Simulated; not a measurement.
The system is HfOs.

```
Os Hf
1.0
     3.23900    0.00000    0.00000
     0.00000    3.23900    0.00000
     0.00000    0.00000    3.23900
Os Hf
1 1
Direct
  0.50000 0.50000 0.50000
  0.00000 0.00000 0.00000
```

Base run:

| Quantity | Value |
| --- | --- |
| Program | unnamed code |
| Functional | r2SCAN |
| Potentials or basis | built-in PAW |
| Cutoff | 500 eV |
| Density cutoff | 2000 eV |
| k mesh | 5 × 5 × 5 |
| Occupations | fermi-dirac, width 0.05 eV |
| Spin | no spin polarisation |

Its results: band gap on the k mesh 0.42 eV, direct.

Question: The run is repeated on the same cell with these changes: functional from r2SCAN to r2SCAN0. What comes out?

Answer: Band gap on the k mesh 1.62 eV, indirect (least direct gap 1.92 eV).

r2SCAN0 gives the wider gap, since exact exchange removes part of the self-interaction.

Caveats: odd divisions of the mesh miss points on the zone boundary, where band edges often lie, so the gap on the mesh can be too wide; spin-orbit coupling is left out, which moves the levels of the heavy elements; the density of states is complete only up to the lowest level of the last band computed.

A k mesh can miss the band edges.

Not every run made on this cell is shown here.

Of two timed runs behind this (inputs of 2 atoms), the shorter needed 2.4 s of wall time and the longer 27 s, on 2 threads of Arm Neoverse V1. Launch command: `dft run input.yaml --threads 2 --pin off --max-ram 5632MiB --backend cpu --events-out ev --progress --plain --runs-dir out`. The hosts were shared, so the times are rough. The program was a development build.
